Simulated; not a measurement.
CsAu

```
CELL_PARAMETERS angstrom
4.25800 0.00000 0.00000
0.00000 4.25800 0.00000
0.00000 0.00000 4.25800
ATOMIC_POSITIONS crystal
Cs 0.50000 0.50000 0.50000
Au 0.00000 0.00000 0.00000
```

Atoms are numbered in the order listed.

The cell is a measured one (Crystallography Open Database entry 1517937); the temperature and pressure of the measurement aren't taken into account, and nothing was relaxed.

No spin–orbit coupling, which matters for the heavy atoms here.

All numbers are computed: DFT, PBEsol, all-electron LAPW, scalar-relativistic; DFT, PBEsol, PAW with the program's default frozen-core files, scalar-relativistic.

For LAPW: a Γ-centred 10×10×10 k mesh, Fermi–Dirac smearing of 0.05 eV, basis error target 0.5 meV/atom, no spin polarisation. PAW takes a cutoff of 420 eV at this cell (files made with PBE, cores remade for this functional). The runs share mesh, smearing and spin set-up. Values come from LAPW unless marked.

```yaml
Band_gap: 0.89 eV, indirect from R (0.5, 0.5, 0.5) to X (0, 0.5, 0)
Bader_charges_from_the_PAW_run: Cs1 +0.74, Au2 -0.74 e
Volume_per_atom: 38.60 Å³
```

Task: Give the computed value. Pressure at this cell.

Result: -0.86 GPa.

Task: Predict this quantity. Löwdin charges (with 0.10 e of the cell spilling out of the atomic basis, so their sizes and signs hang on that basis).

Result: Cs1 0.68, Au2 -0.58 e.

Task: Smallest direct gap on the path: what does the calculation give?

Result: 1.53 eV.

Run times: of two timed runs behind this (inputs of 2 atoms), the shorter took 16 s of wall time and the longer 30 s, on one thread of Arm Neoverse V2. Launch command: `dft run input.yaml --threads 1 --pin off --max-ram 3072MiB --backend cpu --events-out ev --progress --plain --runs-dir out`. The hosts were shared, so the times are rough. The program was a development build.
